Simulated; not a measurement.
# AlRh: relaxation of cell and atoms with PBE0

The system is AlRh.

```
Rh Al
1.0
     2.97732    0.00000    0.00000
     0.00000    2.97732    0.00000
     0.00000    0.00000    2.97732
Rh Al
1 1
Direct
  0.50000 0.50000 0.50000
  0.00000 0.00000 0.00000
```

The cell comes from a database or a generator and needn't be the stable form of this composition.

```yaml
Program: an electronic-structure code
Task: relaxation of cell and atoms
Functional: PBE0
Potentials_or_basis: built-in PAW
Cutoff: "420 eV (not typed: the program's choice for these potentials)"
k_mesh: 5 × 5 × 5
Occupations: fermi-dirac, width 0.05 eV
Spin: no spin polarisation
```

| Quantity | Value |
| --- | --- |
| Relaxed volume | 13.09 Å³/atom |
| Relaxed cell | a = 2.969 Å, b = 2.969 Å, c = 2.969 Å, α = 90.00°, β = 90.00°, γ = 90.00° |
| Space group after relaxing (to 0.05 Å) | Pm-3m (No. 221) |
| Energy gained by relaxing | 0.6 meV/atom |
| Ionic steps | 4 |
| Pressure after relaxing | 0.0 GPa |
| Band gap on the k mesh | none (metal or under the smearing width) |

Step by step:
| step | energy change (eV) | largest force (eV/Å) | volume (Å³) |
| --- | --- | --- | --- |
| 1 | 0.0000 | 0.0000 | 26.39 |
| 2 | -0.0012 | 0.0000 | 26.14 |
| 3 | -0.0012 | 0.0000 | 26.18 |
| 4 | -0.0011 | 0.0000 | 26.18 |

Final structure:
```yaml
crystal:
  lattice:
    - [2.96946, 0.00000, 0.00000]
    - [0.00000, 2.96946, 0.00000]
    - [0.00000, 0.00000, 2.96946]
  atoms:
    - { symbol: Rh, position: [0.50000, 0.50000, 0.50000] }
    - { symbol: Al, position: [0.00000, 0.00000, 0.00000] }
```

Levels at points of the mesh, in eV from the Fermi level:
| k point | band 8 | band 9 | band 10 | band 11 | band 12 | band 13 |
| --- | --- | --- | --- | --- | --- | --- |
| (0.00, 0.00, 0.00) | -3.04 | -3.04 | -3.04 | 5.94 | 5.94 | 5.94 |

Wall time 26 s on 1 × NVIDIA H100 80GB HBM3 with 2 threads of AMD EPYC 7R13 Processor (Zen 3), on a shared host, peak memory 1.7 GiB.

Caveat: the k mesh is coarse (spacing up to 0.42 Å⁻¹), so the values aren't converged, least of all with exact exchange; the plane-wave basis is chosen anew once the cell has moved, so the energies of steps on either side of that aren't comparable; the PAW data sets come from PBE, with cores solved anew for the run's functional, which leaves a small shift of forces and pressure.
